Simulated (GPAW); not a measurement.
**Ag: equation of state with PBEsol+D3(BJ)**

Ag:

```
CELL_PARAMETERS angstrom
0.00000 2.04275 2.04275
2.04275 0.00000 2.04275
2.04275 2.04275 0.00000
ATOMIC_POSITIONS crystal
Ag 0.00000 0.00000 0.00000
```

```json
{"Program": "GPAW 26.7.0", "Task": "equation of state", "Functional": "PBEsol", "Dispersion": "D3(BJ)", "Potentials or basis": "PAW data sets generated in the run's folder for this functional", "Cutoff": "600 eV", "Basis": "pw", "k mesh": "11 × 11 × 11", "Occupations": "fermi-dirac, width 0.05 eV", "Spin": "no spin polarisation"}
```

* Equilibrium volume: 15.89 Å³/atom (rough: see the caveat)
* Bulk modulus: 141 GPa (rough)

Energy against volume, from the lowest point:
```tsv
volume (Å³/atom)	energy (meV/atom)
16.025	0.00
16.366	5.38
16.707	15.96
17.048	31.14
17.389	50.27
17.730	72.78
18.071	98.17
```

Run time: 92 s on 1 thread of Arm Neoverse V1, on a shared host, peak memory 0.2 GiB.

Caveat: the minimum lies near or beyond the end of the volumes run.
